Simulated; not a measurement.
AlPO₄ — ²⁷Al NMR of the central transition

Cell: a structure deposited in the COD, ions relaxed with PBE at fixed cell.

Space group P3_121 (No. 152); a = 4.9270, c = 10.9180 Å, γ = 120.00°.

```
site  Wyckoff  site symmetry       x       y       z
  Al       3a            .2.  0.4612  0.0000  0.3333
   P       3b            .2.  0.4610  0.0000  0.8333
  O7       6c              1  0.4101  0.2665  0.8796
 O13       6c              1  0.4126  0.3012  0.3938
```

One atom of each set is listed.

Level of theory: DFT, PBE, plane waves and PAW, scalar-relativistic, 420 eV cutoff, Γ-centred 5×5×2 k-points, Fermi–Dirac smearing 0.02 eV.

²⁷Al has I = 5/2 and Q = 146.6 mb (Pyykkö 2018); at 16.4 T its Larmor frequency is ν₀ = 182.1 MHz. Only the quadrupole interaction is simulated: positions count from each site's isotropic chemical shift, and J coupling is left out, as are shift anisotropy and dipolar coupling, which fast spinning averages.

Simulated pattern of one Al site (fast magic-angle spinning, Gaussian broadening 0.03 kHz):

offset (kHz), height and a bar:
```
   -1.103          0 
   -1.075          0 
   -1.046          5 #
   -1.017          8 ###
   -0.989          9 ###
   -0.960          9 ###
   -0.932          9 ###
   -0.903          9 ###
   -0.874         10 ###
   -0.846         10 ###
   -0.817         11 ###
   -0.789         22 ######
   -0.760         34 ##########
   -0.732         37 ###########
   -0.703         40 ############
   -0.674         43 #############
   -0.646         49 ###############
   -0.617         62 ###################
   -0.589        100 ##############################
   -0.560         94 ############################
   -0.531         76 #######################
   -0.503         69 #####################
   -0.474         67 ####################
   -0.446         66 ####################
   -0.417         66 ####################
   -0.388         68 ####################
   -0.360         72 #####################
   -0.331         79 ########################
   -0.303         97 #############################
   -0.274        100 ##############################
   -0.245         78 #######################
   -0.217         68 ####################
   -0.188         61 ##################
   -0.160         56 #################
   -0.131         53 ################
   -0.102         50 ###############
   -0.074         43 #############
   -0.045         15 ####
   -0.017          0 
    0.012          0
```

Question: Which |C_Q| and η does the pattern imply?

Answer: The pattern spans 0.996 kHz before broadening and its centre of gravity is at -0.430 kHz, which fixes P_Q; the places of the horns and steps fix η. That gives P_Q = 3.61 MHz, |C_Q| = 3.52 MHz and η = 0.40. The sign of C_Q can't be read from the pattern.

Timing: the run behind this (18 atoms in its input) needed 56 s of wall time on one thread of Intel Xeon Platinum 8488C (Sapphire Rapids). The command was `dft run input.yaml --threads 1 --pin off --max-ram 2560MiB --backend cpu --events-out ev --progress --plain --runs-dir out`. The host was shared, so the time is rough. The program was a development build.
